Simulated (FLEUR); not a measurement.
The system is BiTeBr.

```
Bi Te Br
1.0
     4.30963    0.00000    0.00000
    -2.15481    3.73224    0.00000
     0.00000    0.00000    6.80777
Bi Te Br
1 1 1
Direct
  0.00000 0.00000 0.00615
  0.33333 0.66667 0.26093
  0.66667 0.33333 0.73292
```

The cell is a database's computed one.

Base run:

```yaml
Program: FLEUR MaX-R8.1 (later development tree)
Functional: r2SCAN
Potentials_or_basis: all-electron
Basis: FLAPW
Kmax: 4.1 1/bohr
k_mesh: 7 × 7 × 4
Occupations: fermi-dirac, width 0.05 eV
Spin: no spin polarisation
```

Its results: band gap on the k mesh 1.58 eV, direct.

The run is repeated on the same cell with these changes: functional from r2SCAN to PBEsol; muffin-tin radii from Bi 2.66, Te 2.51, Br 2.66 bohr to Bi 2.66, Te 2.44, Br 2.61 bohr. What comes out?

Band gap on the k mesh 1.22 eV, direct.

Caveats: spin-orbit coupling is left out, which as a rule narrows the gap of such compounds by several tenths of an eV; the meta-GGA is that of a development version, with a GGA for the radial functions and cores and without core tails (some runs); an odd mesh through Γ misses points on the zone boundary, where band edges often lie (some runs).

Wall times with 3 atoms in the input: PBEsol single point, 92 s on 4 MPI ranks of AMD EPYC 9R45 (Zen 5); r2SCAN band structure, 6.3 min on 4 MPI ranks of Intel Xeon at 2.5 GHz (Skylake/Cascade Lake). Each time covers all that its run computed. The hosts were shared, so the times are rough.
